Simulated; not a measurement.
The system is NiS.

```
Ni S
1.0
     3.42500    0.00000    0.00000
    -1.71250    2.96614    0.00000
     0.00000    0.00000    5.34000
Ni S
2 2
Cartesian
  0.0000 0.0000 2.6700
  0.0000 0.0000 0.0000
  1.7125 0.9887 4.0050
  0.0000 1.9774 1.3350
```

Base run:

| Quantity | Value |
| --- | --- |
| Program | unnamed code |
| Functional | PBEsol |
| Potentials or basis | all-electron LAPW, scalar-relativistic |
| Cutoff | 245 eV (chosen from the basis error) |
| Basis error allowed | 0.002 eV/atom |
| k mesh | 9 × 9 × 5 |
| Occupations | fermi-dirac, width 0.05 eV |
| Spin | collinear spin, ferromagnetic start |
| Starting moments | [1.0, 1.0, 0.0, 0.0] μB |

Its results: band gap on the k mesh none (metal or under the smearing width); pressure -8.4 GPa; net moment 0.00 μB per cell.

Problem. The run is repeated on the same cell with these changes: hubbard terms from none to Ni d U = 2 eV. What comes out?

Solution. Band gap on the k mesh 0.10 eV, indirect (least direct gap 0.35 eV); pressure -2.9 GPa; net moment 0.00 μB per cell; site moments Ni +0.91, -0.91; S -0.00 μB.

The U term pushes filled and empty states of the shell apart.

Caveats: the density of states is complete only up to the lowest level of the last band computed; the starting moments weren't kept; the magnetic state may not be the lowest (some runs); U is the effective U less J, on atomic orbitals that reach past the spheres (some runs); an odd mesh through Γ misses points on the zone boundary, where band edges often lie (some runs).

Timing: of two timed runs behind this (inputs of 4 atoms), the shorter needed 6.7 s of wall time and the longer 63 s, on 4 threads of Intel Xeon 6975P-C (Granite Rapids). Launch command: `dft run input.yaml --threads 4 --pin off --max-ram 12288MiB --backend cpu --events-out ev --progress --plain --runs-dir out`. The hosts were shared with other jobs. The program was a development build.
